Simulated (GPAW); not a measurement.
TaSeS:

```
Ta Se S
1.0
     3.43333    0.00000    0.00000
    -1.71666    2.97335    0.00000
     0.00000    0.00000    6.39995
Ta Se S
1 1 1
Cartesian
  0.0000 0.0000 0.0678
  1.7167 0.9911 4.7610
  0.0000 1.9822 1.5712
```

The cell comes from a database or a generator and needn't be the stable form of this composition.

Base run:

- Program: GPAW 26.7.0
- Functional: PBEsol
- Potentials or basis: PAW data sets generated in the run's folder for this functional
- Cutoff: 600 eV
- Basis: pw
- k mesh: 9 × 9 × 4
- Occupations: fermi-dirac, width 0.05 eV
- Spin: no spin polarisation

Its results: pressure -4.2 GPa; largest force 0.400 eV/Å.

**Question.** The run is repeated on the same cell with these changes: hubbard terms from none to Ta d U = 2 eV. What comes out?

**Answer.** Pressure -2.7 GPa; largest force 0.309 eV/Å.

Caveats: this functional lacks dispersion, which binds the layers, so the pressure and a relaxed spacing across them are unreliable; U without spin polarisation on a metal has little footing (some runs).

Wall time of the runs with 3 atoms in the input: PBEsol band structure, 1.7 min; PBEsol+U band structure, 1.9 min. They ran on one thread of Arm Neoverse V1. The times give a sense of scale, and aren't a controlled comparison. The hosts were shared with other jobs.
